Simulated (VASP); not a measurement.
Wanted: the native input for a VASP 6.6.1 run.

- Task: single point
- Functional: PBE
- Dispersion: D3(BJ)
- Potentials or basis: VASP PAW PBE potentials, release 64 (H, Br)
- Cutoff: 520 eV
- k mesh: 6 × 6 × 4
- Occupations: gaussian, width 0.05 eV
- Spin: no spin polarisation
- Dipole correction: no
- Further INCAR settings: ALGO = Normal; EDIFF = 1e-06; NBANDS = 16

The structure of HBr lies in POSCAR:

```
HBr
1.0
    3.0600000000     -2.7200000000      0.0000000000
    3.0600000000      2.7200000000      0.0000000000
    0.0000000000      0.0000000000      5.6140000000
H Br
2 2
Direct
    0.9250000000      0.0750000000      0.8210000000
    0.0750000000      0.9250000000      0.3210000000
    0.6397058824      0.3602941176     -0.1068756680
    0.2500000000      0.7500000000      0.5000000000
```

The cell isn't the ideal one: atom 3 (Br) moved by (+0.600, -0.600) A along y and z.

One way to write it, as run:

INCAR

```
SYSTEM = HBr
  ALGO = Normal
  EDIFF = 1E-6
  ENCUT = 520
  GGA = PE
  ISIF = 2
  ISMEAR = 0
  IVDW = 12
  LASPH = .TRUE.
  LCHARG = .FALSE.
  LREAL = .FALSE.
  LWAVE = .FALSE.
  NBANDS = 16
  NELM = 100
  PREC = Accurate
  SIGMA = 0.05
```

KPOINTS

```
k-points
0
G
  6 6 4
  0 0 0
```

Potentials or basis: VASP PAW PBE potentials, release 64 (H, Br).

The run is started by

```sh
$ cat potpaw_PBE.64/H/POTCAR potpaw_PBE.64/Br/POTCAR > POTCAR
$ mpirun -np 1 vasp_std > vasp.out
```

It gave:

```
Pressure                   : 0.0 GPa
Largest force              : 2.509 eV/Å
Band gap on the k mesh     : 3.69 eV, direct
Dispersion energy per atom : -0.106 eV
```

Caveat: forces of over 1 eV/Å show positions far from the minimum, so gaps and moduli don't describe the material at rest.

Run time: 29 s on 1 thread of Intel(R) Xeon(R) 6975P-C (Granite Rapids) (shared host), peak memory 0.22 GiB.
